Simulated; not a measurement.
Space group I-42d (No. 122). a = 5.853 Å, b = 5.853 Å, c = 10.104 Å, α = 90.00°, β = 90.00°, γ = 90.00°
```json
{"atom": "Zn", "site": "4a", "symmetry": "-4..", "x": "0.0000", "y": "0.0000", "z": "0.0000"}
{"atom": "Cl", "site": "8d", "symmetry": ".2.", "x": "0.2130", "y": "0.2500", "z": "0.1250"}
```

Equation of state of this ZnCl₂ structure (not necessarily the ground state), with shape and atoms relaxed at each volume where symmetry leaves them free. These are results of an electronic-structure code, DFT PBE, scalar-relativistic, plane waves, PAW, not measurements.

Plane waves to 420 eV, a k mesh through Γ of 6×6×6 on the computed 6-atom cell and Gaussian smearing (0.02 eV); no spin polarisation.

```csv
V (Å³/atom),E − E(largest V) (meV/atom),P (GPa),gap on mesh (eV)
26.246,5.42,0.86,4.05
27.111,1.82,0.49,4.07
27.976,-0.21,0.30,4.09
28.842,-1.09,0.03,4.10
29.707,-1.01,-0.10,4.11
30.572,0.00,-0.26,4.11
```

Task: Fit a third-order Birch–Murnaghan equation to E(V).

Result: V0 = 29.14 Å³/atom, B0 = 6 GPa, B0' = 5.5.

Time and hardware: 6 of the runs behind this (inputs of 6 atoms) took 6.3 s to 2.4 min of wall time each (median 91 s), on 1 to 4 threads of Intel Xeon Platinum 8259CL (Skylake/Cascade Lake), where recorded. Some hosts were shared with other jobs. The program was a development build.
